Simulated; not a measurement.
**Al2O3: single point with PBE**

The system is Al2O3.

```
Al O
1.0
     3.01748    0.00000    0.00000
    -1.50874    2.61322    0.00000
     0.00000    0.00000    7.57464
Al O
2 3
Direct
  0.00098 0.99982 0.71707
  0.00858 0.00974 0.28346
  0.00013 0.99387 0.50134
  0.68815 0.33219 0.80150
  0.32909 0.66704 0.19627
```

The cell comes from a database or a generator and needn't be the stable form of this composition.

The cell isn't the ideal one: atoms moved at random, drawn with an rms of 0.05 Å.

```yaml
Program: an electronic-structure code
Task: single point
Functional: PBE
Potentials_or_basis: built-in PAW
Cutoff: "420 eV (not typed: the program's choice for these potentials)"
k_mesh: 10 × 10 × 4
Occupations: fermi-dirac, width 0.05 eV
Spin: no spin polarisation
```

| Item | Value |
| --- | --- |
| Pressure | 1.4 GPa |
| Largest force | 2.259 eV/Å |
| Band gap on the k mesh | 2.99 eV, direct |

Forces in eV/Å, atoms in the order of the input:
```
Al   0.717 -0.106  2.139
Al  -0.235 -0.235 -1.788
O    0.023 -0.028 -0.650
O   -0.762  0.116 -0.630
O    0.256  0.253  0.928
```

Stress tensor (GPa, compression positive):
```
-2.77 -1.48 -1.99
-1.48 -2.47 -0.27
-1.99 -0.27  9.35
```

Levels at points of the mesh, in eV from the valence-band top:
```csv
k point,band 8,band 9,band 10,band 11,band 12,band 13,band 14,band 15,band 16,band 17
"(0.00, 0.00, 0.00)",-2.72,-2.67,-1.80,-0.02,0.00,2.99,4.91,7.91,10.95,11.34
"(0.00, 0.00, -0.50)",-2.72,-2.67,-2.56,-0.02,0.00,3.90,4.00,8.53,9.49,12.64
"(0.00, -0.50, 0.00)",-3.35,-3.31,-2.35,-1.37,-0.47,5.21,6.85,8.86,9.81,10.14
"(0.00, -0.50, -0.50)",-3.39,-3.21,-2.57,-1.26,-0.47,5.55,6.38,8.62,9.63,10.88
"(-0.50, 0.00, 0.00)",-3.45,-3.25,-2.37,-1.38,-0.47,5.21,6.91,8.84,9.99,10.14
"(-0.50, 0.00, -0.50)",-3.49,-3.14,-2.55,-1.31,-0.47,5.59,6.40,8.64,9.68,10.98
"(-0.50, -0.50, 0.00)",-3.33,-3.30,-2.34,-1.36,-0.48,5.22,6.81,8.89,9.66,10.17
"(-0.50, -0.50, -0.50)",-3.34,-3.23,-2.60,-1.22,-0.47,5.54,6.38,8.62,9.58,10.83
```

It took 22 s on 2 threads of Intel(R) Xeon(R) Processor @ 2.50GHz (Skylake/Cascade Lake), on a shared host, peak memory 0.52 GiB.

Caveat: the pressure holds a Pulay correction of +0.6 GPa for the finite cutoff. A k mesh can miss the band edges.
